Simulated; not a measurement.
Density of states of NbRh (P4/mmm, a = 2.827 Å, b = 2.827 Å, c = 3.834 Å, α = 90.00°, β = 90.00°, γ = 90.00°), in states per eV and primitive cell, averaged over bins of 0.3 eV. Computed with DFT PBEsol, scalar-relativistic, plane waves, PAW.

Settings: cutoff 420 eV, Γ-centred mesh 14×14×12 on the computed 2-atom cell, Gaussian smearing of 0.10 eV; no spin polarisation.

The cell is relaxed at this level. The states (both spins) are summed by tetrahedra on a 21×21×18 mesh at the self-consistent density. Energies are bin centres; the table starts no lower than −8 eV and ends at 6 eV, or lower where the solved bands end.

It is a metal at this level.

```
E − E_F (eV) total Nb 4d Rh 4d Nb 5s Rh 5s
       -7.00   0.04   0.00   0.00   0.02   0.01
       -6.70   0.09   0.00   0.00   0.04   0.03
       -6.40   0.12   0.00   0.00   0.06   0.04
       -6.10   0.16   0.00   0.00   0.08   0.06
       -5.80   0.21   0.01   0.01   0.10   0.07
       -5.50   0.36   0.06   0.06   0.12   0.10
       -5.20   1.07   0.32   0.38   0.16   0.17
       -4.90   2.22   0.66   1.02   0.22   0.25
       -4.60   3.22   0.95   1.71   0.26   0.24
       -4.30   3.99   1.15   2.35   0.27   0.16
       -4.00   3.22   0.86   2.09   0.13   0.09
       -3.70   2.40   0.64   1.62   0.06   0.05
       -3.40   2.59   0.59   1.88   0.02   0.05
       -3.10   2.48   0.55   1.79   0.03   0.06
       -2.80   2.41   0.51   1.76   0.04   0.06
       -2.50   3.09   0.64   2.21   0.05   0.12
       -2.20   3.34   0.59   2.53   0.04   0.12
       -1.90   2.90   0.58   2.14   0.05   0.09
       -1.60   2.22   0.57   1.42   0.08   0.09
       -1.30   1.97   0.65   1.09   0.09   0.07
       -1.00   2.40   1.10   1.05   0.11   0.06
       -0.70   2.82   1.48   1.09   0.11   0.05
       -0.40   1.98   1.17   0.60   0.09   0.04
       -0.10   1.63   0.97   0.46   0.09   0.04
        0.20   1.64   1.03   0.41   0.08   0.03
        0.50   1.31   0.83   0.35   0.04   0.02
        0.80   1.27   0.66   0.53   0.02   0.01
        1.10   1.23   0.67   0.50   0.02   0.01
        1.40   2.20   1.42   0.62   0.07   0.02
        1.70   2.61   1.73   0.65   0.09   0.05
        2.00   1.72   1.16   0.39   0.05   0.05
        2.30   1.41   1.04   0.21   0.04   0.05
        2.60   1.75   1.26   0.25   0.05   0.12
        2.90   1.53   1.10   0.21   0.05   0.12
        3.20   1.79   1.31   0.25   0.05   0.11
        3.50   2.26   1.64   0.38   0.06   0.11
        3.80   2.06   1.47   0.35   0.07   0.10
        4.10   1.55   1.10   0.21   0.08   0.09
        4.40   0.76   0.42   0.09   0.08   0.08
        4.70   0.57   0.26   0.06   0.08   0.08
        5.00   0.51   0.20   0.05   0.07   0.08
        5.30   0.48   0.16   0.04   0.07   0.07
        5.60   0.46   0.14   0.03   0.07   0.07
```

The columns after the total are the main Löwdin projections on the occupied valence shells of the potentials; 2 others are left out. The rest of the total lies in those, in shells that are empty in the free atom, which aren't projected, and between the atoms.

Cost: 1 run of about 0.57 core-minutes, on Arm Neoverse V1 (shared hosts).